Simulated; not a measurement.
Single points with PBE, PAW, spin-restricted, at the geometries given.

Question: Which of them gave these results: no gap, pressure 3.0 GPa, largest force 0.39 eV/Å, largest positive Bader charge +0.77 e?
A.
SnAu5 (420 eV, 9×9×9 mesh on the cell that ran, as a rule the primitive one, fermi-dirac 0.1 eV)
```cif
data_structure
_symmetry_space_group_name_H-M 'R32:H'
_symmetry_Int_Tables_number 155
_cell_length_a 5.1086
_cell_length_b 5.1086
_cell_length_c 14.3797
_cell_angle_alpha 90.000
_cell_angle_beta 90.000
_cell_angle_gamma 120.000
_cell_volume 325.00
loop_
_atom_site_label
_atom_site_type_symbol
_atom_site_symmetry_multiplicity
_atom_site_Wyckoff_symbol
_atom_site_fract_x
_atom_site_fract_y
_atom_site_fract_z
_atom_site_occupancy
Au1 Au 6 c 0.66667 0.33333 0.00263 1
Sn1 Sn 3 a 0.00000 0.00000 0.00000 1
Au2 Au 9 e 0.33333 0.34032 0.16667 1
```
B.
NaRhO2 (420 eV, 4×7×6 mesh on the cell that ran, as a rule the primitive one, fermi-dirac 0.1 eV)
Space group R-3m:H (No. 166). a = 3.082 Å, b = 3.082 Å, c = 15.451 Å, α = 90.00°, β = 90.00°, γ = 120.00°
| atom | site | symmetry | x | y | z |
| --- | --- | --- | --- | --- | --- |
| Na | 3a | -3m | 0.0000 | 0.0000 | 0.0000 |
| O | 6c | 3m | 0.3333 | 0.6667 | 0.9007 |
| Rh | 3b | -3m | 0.6667 | 0.3333 | 0.8333 |
C.
RbZn4As3 (420 eV, 8×8×4 mesh on the cell that ran, as a rule the primitive one, fermi-dirac 0.1 eV)
```
Rb Zn As
1.0
     4.13258    0.00000    0.00000
     0.00000    4.13258    0.00000
     0.00000    0.00000   10.25863
Rb Zn As
1 4 3
Cartesian
  0.0000 0.0000 5.1293
  0.0000 2.0663 1.6324
  2.0663 0.0000 1.6324
  0.0000 2.0663 8.6263
  2.0663 0.0000 8.6263
  2.0663 2.0663 2.9989
  2.0663 2.0663 7.2597
  0.0000 0.0000 0.0000
```

Answer: C. The others gave NaRhO2: gap 1.42 eV, 8.2 GPa; SnAu5: no gap, 6.2 GPa.

Origins: NaRhO2, a database entry at a rescaled volume; RbZn4As3, a database entry at a rescaled volume; SnAu5, a database entry at a rescaled volume.

Cost: 3 timed runs behind this (inputs of 6 to 8 atoms) needed 52 s to 1.7 min of wall time each, on one thread (processor not recorded). The program was a development build.
